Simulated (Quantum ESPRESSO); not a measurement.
# Mg2Ge (Fm-3m) in Quantum ESPRESSO: reference runs

Reference runs on Mg2Ge: the cell as given, and energy against volume gives the equilibrium volume and stiffness.

Everything below comes from runs of Quantum ESPRESSO 7.5. Logs are shortened: lines on timing, memory, paths and dates and some standing lists are left out, and cuts for length are marked.

## (1) The structure

It takes space group Fm-3m (No. 225, cubic). Conventional cell: a = 6.378 Å, b = 6.378 Å, c = 6.378 Å, α = 90.00°, β = 90.00°, γ = 90.00°. Ge (site symmetry m-3m) has 8 Mg at 2.76 Å as nearest neighbours. Mg (site symmetry -43m) has 4 Ge at 2.76 Å as nearest neighbours.

## (2) Single point, PBEsol

pw.in reads:

```
&CONTROL
  calculation = 'scf'
  prefix = 'pwscf'
  outdir = './tmp'
  pseudo_dir = './pseudo'
  tprnfor = .true.
  tstress = .true.
  disk_io = 'low'
/
&SYSTEM
  ibrav = 0
  nat = 3
  ntyp = 2
  ecutwfc = 45
  ecutrho = 360
  nbnd = 25
  occupations = 'smearing'
  smearing = 'fd'
  degauss = 0.00367493
/
&ELECTRONS
  conv_thr = 6d-10
  electron_maxstep = 120
  mixing_beta = 0.5
/
ATOMIC_SPECIES
Ge    72.6300 ge_pbesol_v1.4.uspp.F.UPF
Mg    24.3050 mg_pbesol_v1.4.uspp.F.UPF
CELL_PARAMETERS angstrom
   0.0000000000    3.1890000000    3.1890000000
   3.1890000000    0.0000000000    3.1890000000
   3.1890000000    3.1890000000    0.0000000000
ATOMIC_POSITIONS crystal
Ge     0.0000000000    0.0000000000    0.0000000000
Mg     0.7500000000    0.7500000000    0.7500000000
Mg     0.2500000000    0.2500000000    0.2500000000
K_POINTS automatic
7 7 7 0 0 0
```

pp_density.in reads:

```
&INPUTPP
  prefix = 'pwscf'
  outdir = './tmp'
  filplot = 'density.dat'
  plot_num = 0
/
&PLOT
  nfile = 1
  filepp(1) = 'density.dat'
  iflag = 3
  output_format = 6
  fileout = 'density.cube'
/
```

pp_potential.in reads:

```
&INPUTPP
  prefix = 'pwscf'
  outdir = './tmp'
  filplot = 'potential.dat'
  plot_num = 11
/
&PLOT
  nfile = 1
  filepp(1) = 'potential.dat'
  iflag = 3
  output_format = 6
  fileout = 'potential.cube'
/
```

Potentials or basis: GBRV 1.5 PBEsol.

Launch:

```bash
> OMP_NUM_THREADS=1 mpirun -n 2 pw.x -nk 2 -in pw.in > pw.out
> OMP_NUM_THREADS=1 mpirun -n 1 pp.x -in pp_density.in > pp_density.out
> OMP_NUM_THREADS=1 mpirun -n 1 pp.x -in pp_potential.in > pp_potential.out
```

pw.out:

```text
This program is part of the open-source Quantum ESPRESSO suite
     for quantum simulation of materials; please cite
         "P. Giannozzi et al., J. Phys.:Condens. Matter 21 395502 (2009);
         "P. Giannozzi et al., J. Phys.:Condens. Matter 29 465901 (2017);
         "P. Giannozzi et al., J. Chem. Phys. 152 154105 (2020);
     in publications or presentations arising from this work. More details at

     Message from routine setup:
     using ibrav=0 with symmetry is DISCOURAGED, use correct ibrav instead

     K-points division:     npool     =       2
     Subspace diagonalization in iterative solution of the eigenvalue problem:
     a serial algorithm will be used

     G-vector sticks info
     --------------------
     sticks:   dense  smooth     PW     G-vecs:    dense   smooth      PW
     Sum        1801     913    265                50629    17933    2891

     Using Slab Decomposition

     bravais-lattice index     =            0
     lattice parameter (alat)  =       8.5225  a.u.
     unit-cell volume          =     437.7137 (a.u.)^3
     number of atoms/cell      =            3
     number of atomic types    =            2
     number of electrons       =        34.00
     number of Kohn-Sham states=           25
     kinetic-energy cutoff     =      45.0000  Ry
     charge density cutoff     =     360.0000  Ry
     scf convergence threshold =      6.0E-10
     mixing beta               =       0.5000
     number of iterations used =            8  plain     mixing
     Exchange-correlation= SLA  PW   PSX  PSC
                           (   1   4  10   8   0   0   0)

     celldm(1)=   8.522527  celldm(2)=   0.000000  celldm(3)=   0.000000
     celldm(4)=   0.000000  celldm(5)=   0.000000  celldm(6)=   0.000000

     crystal axes: (cart. coord. in units of alat)
               a(1) = (   0.000000   0.707107   0.707107 )
               a(2) = (   0.707107   0.000000   0.707107 )
               a(3) = (   0.707107   0.707107   0.000000 )

     reciprocal axes: (cart. coord. in units 2 pi/alat)
               b(1) = ( -0.707107  0.707107  0.707107 )
               b(2) = (  0.707107 -0.707107  0.707107 )
               b(3) = (  0.707107  0.707107 -0.707107 )

     PseudoPot. # 1 for Ge read from file:
     ge_pbesol_v1.4.uspp.F.UPF
     Pseudo is Ultrasoft + core correction, Zval = 14.0
     Generated by new atomic code, or converted to UPF format
     Using radial grid of  873 points,  6 beta functions with:
                l(1) =   0
                l(2) =   0
                l(3) =   1
                l(4) =   1
                l(5) =   2
                l(6) =   2
     Q(r) pseudized with  8 coefficients,  rinner =    1.400   1.400   1.400
                                                       1.400   1.400

     PseudoPot. # 2 for Mg read from file:
     mg_pbesol_v1.4.uspp.F.UPF
     Pseudo is Ultrasoft, Zval = 10.0
     Generated by new atomic code, or converted to UPF format
     Using radial grid of  821 points,  7 beta functions with:
                l(1) =   0
                l(2) =   0
                l(3) =   0
                l(4) =   1
                l(5) =   1
                l(6) =   2
                l(7) =   2
     Q(r) pseudized with  8 coefficients,  rinner =    1.200   1.200   1.200
                                                       1.200   1.200

     atomic species   valence    mass     pseudopotential
     Ge               14.00    72.63000     Ge( 1.00)
     Mg               10.00    24.30500     Mg( 1.00)

     48 Sym. Ops., with inversion, found

   Cartesian axes

     site n.     atom                  positions (alat units)
         1        Ge     tau(   1) = (   0.0000000   0.0000000   0.0000000  )
         2        Mg     tau(   2) = (   1.0606602   1.0606602   1.0606602  )
         3        Mg     tau(   3) = (   0.3535534   0.3535534   0.3535534  )

     number of k points=    20  Fermi-Dirac smearing, width (Ry)=  0.0037
                       cart. coord. in units 2pi/alat
        k(    1) = (   0.0000000   0.0000000   0.0000000), wk =   0.0058309
        k(    2) = (   0.1010153   0.1010153  -0.1010153), wk =   0.0466472
        k(    3) = (   0.2020305   0.2020305  -0.2020305), wk =   0.0466472
        k(    4) = (   0.3030458   0.3030458  -0.3030458), wk =   0.0466472
        k(    5) = (   0.2020305  -0.0000000   0.0000000), wk =   0.0349854
        k(    6) = (   0.3030458   0.1010153  -0.1010153), wk =   0.1399417
[... 12 lines left out ...]
        k(   19) = (  -0.1010153  -0.5050763   0.7071068), wk =   0.1399417
        k(   20) = (  -0.0000000  -0.4040610   0.6060915), wk =   0.1399417

     Dense  grid:    50629 G-vectors     FFT dimensions: (  54,  54,  54)

     Smooth grid:    17933 G-vectors     FFT dimensions: (  40,  40,  40)

     Initial potential from superposition of free atoms

     starting charge      33.3987, renormalised to      34.0000
     Starting wfcs are   19 randomized atomic wfcs +    6 random wfcs

     Self-consistent Calculation

     iteration #  1     ecut=    45.00 Ry     beta= 0.50
     Davidson diagonalization with overlap
     ethr =  1.00E-02,  avg # of iterations =  6.5

     Threshold (ethr) on eigenvalues was too large:
     Diagonalizing with lowered threshold

     Davidson diagonalization with overlap
     ethr =  7.42E-04,  avg # of iterations =  1.4

     total energy              =    -463.46062281 Ry
     estimated scf accuracy    <       0.25161187 Ry

     iteration #  2     ecut=    45.00 Ry     beta= 0.50
     Davidson diagonalization with overlap
     ethr =  7.40E-04,  avg # of iterations =  2.0
[... 36 lines left out ...]
     total energy              =    -463.48680565 Ry
     estimated scf accuracy    <          2.8E-09 Ry

     iteration #  8     ecut=    45.00 Ry     beta= 0.50
     Davidson diagonalization with overlap
     ethr =  8.11E-12,  avg # of iterations =  2.0

     End of self-consistent calculation

          k = 0.0000 0.0000 0.0000 (  2229 PWs)   bands (ev):

   -69.1205 -69.1175 -36.0879 -36.0879 -36.0879 -36.0740 -36.0740 -36.0740
   -17.0438 -17.0438 -17.0438 -17.0268 -17.0268  -3.1310   6.6337   6.6337
     6.6337   7.6298   9.4579   9.4579   9.4579  12.7406  12.7406  12.8231
    13.6821

          k = 0.1010 0.1010-0.1010 (  2199 PWs)   bands (ev):

   -69.1204 -69.1177 -36.0873 -36.0873 -36.0873 -36.0748 -36.0747 -36.0747
   -17.0438 -17.0436 -17.0436 -17.0267 -17.0267  -2.9617   5.0311   6.4373
     6.4373   8.2597   9.7946   9.7946  10.1080  11.8339  11.8339  13.0222
    13.9694
[... 8 lines left out ...]
          k = 0.3030 0.3030-0.3030 (  2232 PWs)   bands (ev):

   -69.1193 -69.1187 -36.0830 -36.0826 -36.0826 -36.0799 -36.0795 -36.0795
   -17.0439 -17.0428 -17.0428 -17.0266 -17.0266  -1.9879   1.9587   5.9262
     5.9262   7.6732   9.4373   9.4373  11.4622  13.8896  13.8896  14.3648
    16.3702

          k = 0.2020-0.0000 0.0000 (  2213 PWs)   bands (ev):

   -69.1203 -69.1177 -36.0883 -36.0883 -36.0848 -36.0773 -36.0737 -36.0737
   -17.0441 -17.0434 -17.0434 -17.0269 -17.0265  -2.9050   5.1412   6.0060
     6.0060   8.7634   9.0793  10.4370  10.4370  10.8119  13.0222  14.0021
    14.1558

          k = 0.3030 0.1010-0.1010 (  2229 PWs)   bands (ev):

   -69.1200 -69.1180 -36.0879 -36.0879 -36.0816 -36.0807 -36.0743 -36.0742
   -17.0442 -17.0431 -17.0430 -17.0269 -17.0264  -2.5391   3.7414   5.5557
     5.6254   8.5461   9.4298   9.9869  10.8509  12.4082  13.1050  13.6423
    15.8461
[... 22 lines left out ...]
          k =-0.0000-0.2020 0.2020 (  2235 PWs)   bands (ev):

   -69.1201 -69.1179 -36.0886 -36.0852 -36.0851 -36.0771 -36.0770 -36.0735
   -17.0439 -17.0434 -17.0432 -17.0268 -17.0266  -2.6935   4.1381   5.2857
     6.4538   8.8821   9.8548   9.9730  10.4265  10.8560  12.8805  14.0379
    14.5983

          k = 0.4041-0.0000 0.0000 (  2225 PWs)   bands (ev):

   -69.1199 -69.1181 -36.0890 -36.0890 -36.0848 -36.0777 -36.0731 -36.0731
   -17.0447 -17.0425 -17.0425 -17.0272 -17.0261  -2.2863   3.5135   5.1577
     5.1577   7.8075   7.9322  12.2078  12.2078  12.3669  13.8542  15.6899
    15.6899

          k = 0.5051 0.1010-0.1010 (  2239 PWs)   bands (ev):

   -69.1196 -69.1184 -36.0886 -36.0886 -36.0881 -36.0745 -36.0737 -36.0736
   -17.0447 -17.0423 -17.0422 -17.0272 -17.0260  -1.8492   2.7312   4.3340
     4.9672   7.4671   8.5048  11.8499  12.1780  14.5480  15.0304  15.7325
    16.5108

          k =-0.1010-0.5051 0.5051 (  2235 PWs)   bands (ev):

   -69.1192 -69.1188 -36.0901 -36.0868 -36.0866 -36.0757 -36.0756 -36.0725
   -17.0441 -17.0426 -17.0422 -17.0270 -17.0261  -1.5563   2.3989   3.4300
     5.1051   7.5394  10.3497  11.5398  11.6577  13.5592  13.5827  15.7424
    17.7126

          k = 0.0000-0.4041 0.4041 (  2243 PWs)   bands (ev):

   -69.1193 -69.1187 -36.0902 -36.0839 -36.0836 -36.0787 -36.0786 -36.0723
   -17.0434 -17.0432 -17.0425 -17.0267 -17.0265  -1.7558   2.6835   3.3515
     5.5338   8.0641  11.0247  11.3582  11.5234  11.5409  13.0203  15.6677
    16.4198

          k = 0.6061-0.0000 0.0000 (  2245 PWs)   bands (ev):

   -69.1196 -69.1185 -36.0908 -36.0896 -36.0896 -36.0727 -36.0727 -36.0720
   -17.0452 -17.0418 -17.0418 -17.0274 -17.0257  -1.5715   2.3035   4.6825
     4.6825   6.8564   7.2657  13.9901  13.9901  14.8833  15.1074  16.6305
    16.6305

          k =-0.0000-0.6061 0.6061 (  2225 PWs)   bands (ev):

   -69.1194 -69.1186 -36.0915 -36.0889 -36.0889 -36.0734 -36.0734 -36.0713
   -17.0449 -17.0420 -17.0418 -17.0273 -17.0258  -1.4264   2.2442   3.8372
     4.7325   7.0198   8.2100  13.6225  13.6771  14.0968  14.2519  17.2144
    17.5359

          k = 0.4041 0.2020 0.0000 (  2235 PWs)   bands (ev):

   -69.1197 -69.1183 -36.0894 -36.0858 -36.0845 -36.0780 -36.0764 -36.0729
   -17.0442 -17.0428 -17.0426 -17.0270 -17.0262  -2.1291   3.1003   4.3525
     5.4094   8.8989   9.1037   9.8691  12.0127  12.3433  15.0617  15.1902
    15.2870

          k =-0.2020-0.4041 0.6061 (  2235 PWs)   bands (ev):

   -69.1193 -69.1188 -36.0892 -36.0875 -36.0828 -36.0795 -36.0750 -36.0732
   -17.0437 -17.0431 -17.0422 -17.0269 -17.0263  -1.6941   2.4070   3.8160
     4.9804   8.8655   9.2870  10.7767  11.9314  13.0599  14.0515  15.1770
    17.0396
[... 8 lines left out ...]
          k =-0.0000-0.4041 0.6061 (  2225 PWs)   bands (ev):

   -69.1191 -69.1189 -36.0908 -36.0896 -36.0831 -36.0792 -36.0729 -36.0718
   -17.0438 -17.0431 -17.0418 -17.0270 -17.0261  -1.4469   2.8047   2.9605
     4.3567   8.5540  10.2913  10.9186  11.1707  14.0952  14.2307  16.8546
    17.6273

     the Fermi energy is     6.7297 ev

!    total energy              =    -463.48680565 Ry
     estimated scf accuracy    <          1.4E-10 Ry
     smearing contrib. (-TS)   =      -0.00007716 Ry
     internal energy E=F+TS    =    -463.48672849 Ry

     The total energy is F=E-TS. E is the sum of the following terms:
     one-electron contribution =    -350.50593606 Ry
     hartree contribution      =     183.90993646 Ry
     xc contribution           =     -90.90853260 Ry
     ewald contribution        =    -205.98219628 Ry

     convergence has been achieved in   8 iterations

     Forces acting on atoms (cartesian axes, Ry/au):

     atom    1 type  1   force =     0.00000000    0.00000000   -0.00000000
     atom    2 type  2   force =     0.00000000    0.00000000   -0.00000000
     atom    3 type  2   force =     0.00000000    0.00000000   -0.00000000

     Total force =     0.000000     Total SCF correction =     0.000000

     Computing stress (Cartesian axis) and pressure

          total   stress  (Ry/bohr**3)                   (kbar)     P=       -5.20
  -0.00003532   0.00000000   0.00000000           -5.20        0.00        0.00
   0.00000000  -0.00003532   0.00000000            0.00       -5.20        0.00
   0.00000000   0.00000000  -0.00003532            0.00        0.00       -5.20

=------------------------------------------------------------------------------=
   JOB DONE.
=------------------------------------------------------------------------------=
```

Wall time 24 s (2 MPI ranks of Intel Xeon Platinum 8259CL at 2.50GHz (Skylake/Cascade Lake), shared host); peak memory 0.34 GiB.

What came out:

| Property | Result |
| --- | --- |
| Free energy | -6306.0592 eV |
| Pressure | -0.5 GPa |
| Band gap on the k mesh | 0.22 eV, indirect (least direct gap 1.00 eV) |

Levels at points of the mesh, in eV from the valence-band top:
```tsv
k point	band 14	band 15	band 16	band 17	band 18	band 19	band 20	band 21
(0.00, 0.00, 0.00)	-9.76	0.00	0.00	0.00	1.00	2.82	2.82	2.82
```

Caveat: an odd mesh through Γ misses points on the zone boundary, where band edges often lie.

(Part 1 of 2 ends here.)
